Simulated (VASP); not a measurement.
# Ag2O (P-3m1) in VASP: reference runs

How does Ag2O come out in PBE? The cell is run as given and disturbed.

Program: VASP 6.6.1. These are calculated values, not measurements. Logs are shortened: lines on timing, memory, paths and dates and some standing lists are left out, and cuts for length are marked.

**1. The crystal as given**

The structure is trigonal, space group P-3m1 (No. 164). Conventional cell: a = 3.215 Å, b = 3.215 Å, c = 4.989 Å, α = 90.00°, β = 90.00°, γ = 120.00°. Around Ag (site symmetry 3m) lie 3 O at 2.35 Å. O (site symmetry -3m) is surrounded by 6 Ag at 2.35 Å.

The cell comes from a database or a generator and needn't be the stable form of this composition.

**2. Single point, PBE**

Input file INCAR:

```
  PREC = Accurate
  ENCUT = 520
  EDIFF = 1E-7
  ISMEAR = -1
  SIGMA = 0.05
  LREAL = False
  LASPH = True
  NELM = 100
  ALGO = Normal
  ISIF = 2
  LWAVE = False
  LCHARG = False
  GGA = PE
  NBANDS = 21
```

Input file KPOINTS:

```
regular mesh
0
Gamma
  10 10 6
```

Input file POSCAR:

```
Ag2O
1.0
    3.2154680117      0.0000000000      0.0000000000
   -1.6077340058      2.7846769832      0.0000000000
    0.0000000000      0.0000000000      4.9885470000
Ag O
2 1
Direct
    0.3333333333      0.6666666667      0.7126210000
    0.6666666667      0.3333333333      0.2873790000
    0.0000000000      0.0000000000      0.0000000000
```

Potentials or basis: VASP PAW PBE potentials, release 64 (Ag, O).

Run with:

```
cat potpaw_PBE.64/Ag/POTCAR potpaw_PBE.64/O/POTCAR > POTCAR
mpirun -np 1 vasp_std > vasp.out
```

OUTCAR:

```text
PREC = Accurate
   ENCUT = 520
   EDIFF = 1E-7
   ISMEAR = -1
   LREAL = False
   LASPH = True
   NELM = 100
   ISIF = 2
   GGA = PE

 ion  position               nearest neighbor table
   1  0.333  0.667  0.713-   3 2.35   3 2.35   3 2.35   2 2.82   2 2.82   2 2.82   2 3.42   2 3.42
                             2 3.42
   2  0.667  0.333  0.287-   3 2.35   3 2.35   3 2.35   1 2.82   1 2.82   1 2.82   1 3.42   1 3.42
                             1 3.42
   3  0.000  0.000  0.000-   1 2.35   2 2.35   1 2.35   2 2.35   2 2.35   1 2.35

  LATTYP: Found a hexagonal cell.
 ALAT       =     3.2154680117
 C/A-ratio  =     1.5514217470

  Lattice vectors:

 A1 = (   3.2154680117,   0.0000000000,   0.0000000000)
 A2 = (  -1.6077340058,   2.7846769832,   0.0000000000)
 A3 = (   0.0000000000,   0.0000000000,   4.9885470000)

Analysis of symmetry for initial positions (statically):
=====================================================================
 Subroutine PRICEL returns:
 Original cell was already a primitive cell.

 Routine SETGRP: Setting up the symmetry group for a
 hexagonal supercell.

 Subroutine GETGRP returns: Found 12 space group operations
 (whereof 12 operations were pure point group operations)
 out of a pool of 24 trial point group operations.

The static configuration has the point symmetry D_3d.

Analysis of symmetry for dynamics (positions and initial velocities):
=====================================================================
 Subroutine PRICEL returns:
 Original cell was already a primitive cell.

 Routine SETGRP: Setting up the symmetry group for a
 hexagonal supercell.

 Subroutine GETGRP returns: Found 12 space group operations
 (whereof 12 operations were pure point group operations)
 out of a pool of 24 trial point group operations.

The dynamic configuration has the point symmetry D_3d.

 Subroutine INISYM returns: Found 12 space group operations
 (whereof 12 operations are pure point group operations),
 and found     1 'primitive' translations

----------------------------------------------------------------------------------------

                                     Primitive cell

  volume of cell :      44.6676

  direct lattice vectors                    reciprocal lattice vectors
     3.215468012  0.000000000  0.000000000     0.310996718  0.179554039  0.000000000
    -1.607734006  2.784676983  0.000000000     0.000000000  0.359108078  0.000000000
     0.000000000  0.000000000  4.988547000     0.000000000  0.000000000  0.200459172

  length of vectors
     3.215468012  3.215468012  4.988547000     0.359108078  0.359108078  0.200459172

  position of ions in fractional coordinates (direct lattice)
     0.333333333  0.666666667  0.712621000
     0.666666667  0.333333333  0.287379000
     0.000000000  0.000000000  0.000000000

  ion indices of the primitive-cell ions
   primitive index   ion index
                 1           1
                 2           2
                 3           3

----------------------------------------------------------------------------------------

 KPOINTS: regular mesh

Automatic generation of k-mesh.
 Grid dimensions read from file:
 generate k-points for:   10   10    6

 Generating k-lattice:

  Cartesian coordinates                     Fractional coordinates (reciprocal lattice)
     0.031099672  0.017955404  0.000000000     0.100000000 -0.000000000  0.000000000
     0.000000000  0.035910808  0.000000000     0.000000000  0.100000000  0.000000000
     0.000000000  0.000000000  0.033409862     0.000000000  0.000000000  0.166666667

  Length of vectors
     0.035910808  0.035910808  0.033409862

  Shift w.r.t. Gamma in fractional coordinates (k-lattice)
     0.000000000  0.000000000  0.000000000

 Subroutine IBZKPT returns following result:
 ===========================================

 Found     72 irreducible k-points:

 Following reciprocal coordinates:
            Coordinates               Weight
  0.000000  0.000000  0.000000      1.000000
  0.100000  0.000000  0.000000      6.000000
  0.200000  0.000000  0.000000      6.000000
  0.300000  0.000000  0.000000      6.000000
  0.400000  0.000000  0.000000      6.000000
  0.500000  0.000000  0.000000      3.000000
[... 42 lines left out ...]
 -0.100000  0.300000  0.333333     12.000000
  0.300000  0.100000  0.333333     12.000000
 [... further k-points ...]
   k-points           NKPTS =     72   k-points in BZ     NKDIM =     72   number of bands    NBANDS=     21
   number of dos      NEDOS =    301   number of ions     NIONS =      3
   total plane-waves  NPLWV =  23040
   dimension x,y,z NGX =    24 NGY =   24 NGZ =   40
   dimension x,y,z NGXF=    48 NGYF=   48 NGZF=   80
   ions per type =               2   1
   NGX,Y,Z   is equivalent  to a cutoff of  12.41, 12.41, 13.33 a.u.
   NGXF,Y,Z  is equivalent  to a cutoff of  24.82, 24.82, 26.66 a.u.
 SYSTEM =  unknown system
   PREC   = accura    normal or accurate (medium, high low for compatibility)
   ISTART =      0    job   : 0-new  1-cont  2-samecut
   ICHARG =      2    charge: 1-file 2-atom 10-const
   ISPIN  =      1    spin polarized calculation?
   LNONCOLLINEAR =      F non collinear calculations
   LSORBIT =      F    spin-orbit coupling
   LASPH  =      T    aspherical Exc in radial PAW
   ENCUT  =  520.0 eV  38.22 Ry    6.18 a.u.   5.98  5.98  9.28*2*pi/ulx,y,z
   NELM   =    100;   NELMIN=  2; NELMDL= -5     # of ELM steps
   EDIFF  = 0.1E-06   stopping-criterion for ELM
   LREAL  =      F    real-space projection
   EDIFFG = 0.1E-05   stopping-criterion for IOM
   NSW    =      0    number of steps for IOM
   IBRION =     -1    ionic relax: 0-MD 1-quasi-New 2-CG
   NFREE  =      0    steps in history (QN), initial steepest desc. (CG)
   ISIF   =      2    stress and relaxation
   ISYM   =      2    0-nonsym 1-usesym 2-fastsym
   POTIM  = 0.5000    time-step for ionic-motion
   TEBEG  =    0.0;   TEEND  =   0.0 temperature during run
   PSTRESS=    0.0 pullay stress
   NELECT =      28.0000    total number of electrons
   NUPDOWN=      -1.0000    fix difference up-down
   EMIN   =  10.00;   EMAX   =-10.00  energy-range for DOS
   EFERMI =   0.00;   METHOD = LEGACY
   ISMEAR =    -1;   SIGMA  =   0.05  broadening in eV -4-tet -1-fermi 0-gaus
   EFERMI_NEDOS =   21; number of points for ismear=-14 and -15
   IALGO  =     38    algorithm
   IMIX   =      4    mixing-type and parameters
     AMIX     =   0.40;   BMIX     =  1.00
     AMIX_MAG =   1.60;   BMIX_MAG =  1.00
  volume/ion in A,a.u.               =      14.89       100.48
  Fermi-wavevector in a.u.,A,eV,Ry     =   1.401081  2.647659 26.708605  1.963027
  Thomas-Fermi vector in A             =   2.523977
   LORBIT       =      0    0 simple, 1 ext, 2 COOP (PROOUT), +10 PAW based schemes
   GGA     = PE    functional components
   LHFCALC =     F    Hartree Fock is set to
   AEXX    =    0.0000 exact exchange contribution
   IVDW    =     0    specifies the selected vdW correction
   LEPSILON=     F    determine dielectric tensor
   LRPA    =     F    only Hartree local field effects (RPA)
 non-spin polarized calculation
  energy-cutoff  :      520.00
  volume of cell :       44.67
 maximum number of plane-waves:      1220
   NGX = 11   NGY = 11   NGZ = 19

 number of electron      28.0000009 magnetization

 Free energy of the ion-electron system (eV)
  ---------------------------------------------------
  ext. energy  EPLUGINS =         0.00000000
  ---------------------------------------------------
  free energy    TOTEN  =       -10.35158264 eV

  energy without entropy =      -10.33390521  energy(sigma->0) =      -10.34274393

 E-fermi :   5.7593     XC(G=0): -11.6531

 val. band max:        5.7525343480   @ k =  -0.1000   0.3000   0.1667
 cond. band min:       5.7655178103   @ k =   0.5000   0.0000   0.3333
 fundamental gap:      0.0129834624
 Fermi energy:         5.7592605853

 k-point     1 :       0.0000    0.0000    0.0000
  band No.  band energies     occupation
      1     -11.4976      2.00000
      2       0.3185      2.00000
      3       1.7053      2.00000
      4       1.7053      2.00000
      5       1.7981      2.00000
      6       2.1227      2.00000
[... 13 lines left out ...]
     20      21.9352      0.00000
     21      23.1226      0.00000

 k-point     2 :       0.1000    0.0000    0.0000
  band No.  band energies     occupation
      1     -11.4606      2.00000
      2       0.4307      2.00000
      3       1.2882      2.00000
      4       1.7062      2.00000
      5       1.9407      2.00000
      6       2.0065      2.00000
[... 13 lines left out ...]
     20      21.3378      0.00000
     21      23.6164      0.00000

 k-point     3 :       0.2000    0.0000    0.0000
  band No.  band energies     occupation
      1     -11.3632      2.00000
      2       0.6887      2.00000
      3       0.8602      2.00000
      4       1.5920      2.00000
      5       1.6827      2.00000
      6       1.9267      2.00000
[... 13 lines left out ...]
     20      20.5498      0.00000
     21      21.5829      0.00000

 k-point     4 :       0.3000    0.0000    0.0000
  band No.  band energies     occupation
      1     -11.2414      2.00000
      2       0.5791      2.00000
      3       0.8605      2.00000
      4       1.3903      2.00000
      5       1.4764      2.00000
      6       1.8556      2.00000
[... 13 lines left out ...]
     20      18.7630      0.00000
     21      19.7732      0.00000

 k-point     5 :       0.4000    0.0000    0.0000
  band No.  band energies     occupation
      1     -11.1418      2.00000
      2       0.4494      2.00000
      3       0.8788      2.00000
      4       1.2310      2.00000
      5       1.3181      2.00000
      6       1.8294      2.00000
[... 13 lines left out ...]
     20      17.6062      0.00000
     21      18.5509      0.00000

 k-point     6 :       0.5000    0.0000    0.0000
  band No.  band energies     occupation
      1     -11.1035      2.00000
      2       0.4115      2.00000
      3       0.9011      2.00000
      4       1.1728      2.00000
      5       1.2540      2.00000
      6       1.7374      2.00000
[... 13 lines left out ...]
     20      17.4019      0.00000
     21      17.4409      0.00000

 k-point     7 :       0.1000    0.1000    0.0000
  band No.  band energies     occupation
      1     -11.3935      2.00000
      2       0.6209      2.00000
      3       0.9658      2.00000
      4       1.5481      2.00000
      5       1.9517      2.00000
      6       2.0301      2.00000
[... 13 lines left out ...]
     20      22.0260      0.00000
     21      22.4885      0.00000
[... 675 lines left out ...]
      1     -11.0650      2.00000
      2       0.7979      2.00000
      3       1.0590      2.00000
      4       1.1584      2.00000
      5       1.5589      2.00000
      6       1.8264      2.00000
[... 13 lines left out ...]
     20      17.7805      0.00000
     21      18.0115      0.00000

 k-point    37 :       0.0000    0.0000    0.3333
  band No.  band energies     occupation
      1     -11.4787      2.00000
      2      -0.0212      2.00000
      3       1.3637      2.00000
      4       1.3637      2.00000
      5       1.5925      2.00000
      6       2.2113      2.00000
[... 13 lines left out ...]
     20      21.1246      0.00000
     21      22.1109      0.00000

 k-point    38 :       0.1000    0.0000    0.3333
  band No.  band energies     occupation
      1     -11.4445      2.00000
      2       0.1386      2.00000
      3       1.2272      2.00000
      4       1.5032      2.00000
      5       1.7016      2.00000
      6       2.1778      2.00000
[... 13 lines left out ...]
     20      20.7822      0.00000
     21      21.1308      0.00000

 k-point    39 :       0.0000    0.1000    0.3333
  band No.  band energies     occupation
      1     -11.4442      2.00000
      2       0.1271      2.00000
      3       1.3210      2.00000
      4       1.3383      2.00000
      5       1.7224      2.00000
      6       2.2269      2.00000
[... 13 lines left out ...]
     20      21.2781      0.00000
     21      21.5384      0.00000

 k-point    40 :       0.2000    0.0000    0.3333
  band No.  band energies     occupation
      1     -11.3539      2.00000
      2       0.5420      2.00000
      3       1.1355      2.00000
      4       1.7257      2.00000
      5       1.7680      2.00000
      6       2.0759      2.00000
[... 13 lines left out ...]
     20      18.9381      0.00000
     21      21.1713      0.00000

 [... further k-points ...]

------------------------ aborting loop because EDIFF is reached ----------------------------------------

  FORCE on cell =-STRESS in cart. coord.  units (eV):
  Direction    XX          YY          ZZ          XY          YZ          ZX
  --------------------------------------------------------------------------------------
  -------------------------------------------------------------------------------------
  Total       -0.3375244     -0.3375244     -0.3874014     -0.0000000      0.0000000      0.0000000
  in kB      -12.1066134    -12.1066134    -13.8956431     -0.0000000      0.0000000      0.0000000
  external PRESSURE =     -12.7029566 kB  Pullay stress =       0.0000000 kB

 VOLUME and BASIS-vectors are now :
 -----------------------------------------------------------------------------
  energy-cutoff  :      520.00
  volume of cell :       44.67
      direct lattice vectors                 reciprocal lattice vectors
     3.215468012  0.000000000  0.000000000     0.310996718  0.179554039  0.000000000
    -1.607734006  2.784676983  0.000000000     0.000000000  0.359108078  0.000000000
     0.000000000  0.000000000  4.988547000     0.000000000  0.000000000  0.200459172

 POSITION                                       TOTAL-FORCE (eV/Angst)
 -----------------------------------------------------------------------------------
     -0.00000      1.85645      3.55494         0.000000      0.000000     -0.030363
      1.60773      0.92823      1.43360        -0.000000     -0.000000      0.030363
      0.00000      0.00000      0.00000         0.000000      0.000000      0.000000
 -----------------------------------------------------------------------------------
    total drift:                                0.000000     -0.000000      0.000000

  FREE ENERGIE OF THE ION-ELECTRON SYSTEM (eV)
  ---------------------------------------------------
  free  energy   TOTEN  =       -10.3515826398 eV

  energy  without entropy=      -10.3339052107  energy(sigma->0) =      -10.34274393
```

It took 33 s on 1 thread of AMD EPYC 9R45 (Zen 5), shared host; peak memory 0.17 GiB.

What came out:

- Free energy: -10.3516 eV
- Pressure: -1.3 GPa
- Largest force: 0.030 eV/Å
- Band gap on the k mesh: none (metal or under the smearing width)

Forces in eV/Å, atoms in the order of the input:
```
Ag   0.000  0.000 -0.030
Ag   0.000  0.000  0.030
O    0.000  0.000  0.000
```

Stress tensor (GPa, compression positive):
```
-1.21  0.00  0.00
 0.00 -1.21  0.00
 0.00  0.00 -1.39
```

**3. Single point, PBE (atoms moved at random, drawn with an rms of 0.05 Å)**

Input file INCAR:

```
SYSTEM = Ag2O
PREC = Accurate
ENCUT = 520
EDIFF = 1E-7
ISMEAR = -1
SIGMA = 0.05
LREAL = .FALSE.
LASPH = .TRUE.
NELM = 60
ALGO = Normal
ISIF = 2
LWAVE = .FALSE.
LCHARG = .FALSE.
GGA = PE
NBANDS = 21
```

Input file KPOINTS:

```
Automatic mesh
0
G
  10 10 6
  0 0 0
```

Input file POSCAR:

```
Ag2O
1.0
    3.2154680117      0.0000000000      0.0000000000
   -1.6077340058      2.7846769832      0.0000000000
    0.0000000000      0.0000000000      4.9885470000
Ag O
2 1
Direct
    0.3305480000      0.6465670000      0.7030910000
    0.6730760000      0.3371180000      0.2892520000
   -0.0048010000     -0.0078780000      0.0102400000
```

Potentials or basis: VASP PAW PBE potentials, release 64 (Ag, O).

Run with:

```
cat potpaw_PBE.64/Ag/POTCAR potpaw_PBE.64/O/POTCAR > POTCAR
mpirun -np 1 vasp_std > vasp.out
```

OUTCAR:

```text
SYSTEM = Ag2O
   PREC = Accurate
   ENCUT = 520
   EDIFF = 1E-7
   ISMEAR = -1
   LREAL = .FALSE.
   LASPH = .TRUE.
   NELM = 60
   ISIF = 2
   GGA = PE

 ion  position               nearest neighbor table
   1  0.331  0.647  0.703-   3 2.38   3 2.40   3 2.44   2 2.75   2 2.76   2 2.82   2 3.44   2 3.45
                             2 3.50
   2  0.673  0.337  0.289-   3 2.29   3 2.32   3 2.35   1 2.75   1 2.76   1 2.82   1 3.44   1 3.45
                             1 3.50
   3  0.995  0.992  0.010-   2 2.29   2 2.32   2 2.35   1 2.38   1 2.40   1 2.44

  LATTYP: Found a hexagonal cell.
[... 1183 lines left out ...]
  Direction    XX          YY          ZZ          XY          YZ          ZX
  --------------------------------------------------------------------------------------
  -------------------------------------------------------------------------------------
  Total       -0.3299594     -0.4755367     -0.4082141     -0.0229137      0.0849529     -0.0338855
  in kB      -11.8352649    -17.0569579    -14.6421722     -0.8218893      3.0471614     -1.2154338
  external PRESSURE =     -14.5114650 kB  Pullay stress =       0.0000000 kB

 VOLUME and BASIS-vectors are now :
 -----------------------------------------------------------------------------
  energy-cutoff  :      520.00
  volume of cell :       44.67
      direct lattice vectors                 reciprocal lattice vectors
     3.215468012  0.000000000  0.000000000     0.310996718  0.179554039  0.000000000
    -1.607734006  2.784676983  0.000000000     0.000000000  0.359108078  0.000000000
     0.000000000  0.000000000  4.988547000     0.000000000  0.000000000  0.200459172

 POSITION                                       TOTAL-FORCE (eV/Angst)
 -----------------------------------------------------------------------------------
      0.02336      1.80048      3.50740        -0.032704      0.169590      0.494027
      1.62226      0.93876      1.44295         0.005638     -0.193971     -0.216235
      1.60496      2.76274      0.05108         0.027066      0.024381     -0.277792
 -----------------------------------------------------------------------------------
    total drift:                                0.000011      0.000052      0.000008

  FREE ENERGIE OF THE ION-ELECTRON SYSTEM (eV)
  ---------------------------------------------------
  free  energy   TOTEN  =       -10.3260193257 eV

  energy  without entropy=      -10.3081685657  energy(sigma->0) =      -10.31709395
```

OSZICAR:

```text
N       E                     dE             d eps       ncg     rms          rms(c)
DAV:   1     0.167507690148E+03    0.16751E+03   -0.14577E+04 12768   0.131E+03
DAV:   2    -0.721278359125E+01   -0.17472E+03   -0.16581E+03 14334   0.293E+02
DAV:   3    -0.128819564878E+02   -0.56692E+01   -0.56159E+01 14453   0.556E+01
DAV:   4    -0.129041616007E+02   -0.22205E-01   -0.22202E-01 13633   0.371E+00
DAV:   5    -0.129043007774E+02   -0.13918E-03   -0.13918E-03 14493   0.311E-01    0.116E+01
DAV:   6    -0.110191701155E+02    0.18851E+01   -0.10021E+01 16356   0.402E+01    0.106E+01
DAV:   7    -0.103369971526E+02    0.68217E+00   -0.37766E+00 13468   0.157E+01    0.505E+00
DAV:   8    -0.103270465537E+02    0.99506E-02   -0.40436E-01 13248   0.477E+00    0.154E+00
DAV:   9    -0.103273017712E+02   -0.25522E-03   -0.83383E-03 14573   0.797E-01    0.223E-01
DAV:  10    -0.103261673944E+02    0.11344E-02   -0.31053E-03 13276   0.443E-01    0.128E-01
DAV:  11    -0.103260308916E+02    0.13650E-03   -0.51296E-04 14398   0.184E-01    0.517E-02
DAV:  12    -0.103260226720E+02    0.82196E-05   -0.42925E-05 13398   0.623E-02    0.165E-02
DAV:  13    -0.103260209920E+02    0.16800E-05   -0.28774E-05 13199   0.360E-02    0.997E-03
DAV:  14    -0.103260193353E+02    0.16567E-05   -0.51996E-06 13158   0.150E-02    0.235E-03
DAV:  15    -0.103260193257E+02    0.95988E-08   -0.23199E-07 11373   0.353E-03
   1 F= -.10326019E+02 E0= -.10317094E+02  d E =-.178508E-01
```

stdout:

```text
POSCAR found type information on POSCAR AgO
 POSCAR found :  2 types and       3 ions
 scaLAPACK will be used
 LDA part: xc-table for (Slater+PW92), standard interpolation
 POSCAR, INCAR and KPOINTS ok, starting setup
 FFT: planning ... GRIDC
 FFT: planning ... GRID_SOFT
 FFT: planning ... GRID
 WAVECAR not read
 entering main loop
```

Wall time 2.1 min (1 thread of AMD EPYC 9R45 (Zen 5), shared host); peak memory 0.32 GiB.

Results:

```
Free energy            : -10.3260 eV
Pressure               : -1.5 GPa
Largest force          : 0.523 eV/Å
Band gap on the k mesh : none (metal or under the smearing width)
```

Forces on the atoms (eV/Å):
```
Ag  -0.033  0.170  0.494
Ag   0.006 -0.194 -0.216
O    0.027  0.024 -0.278
```
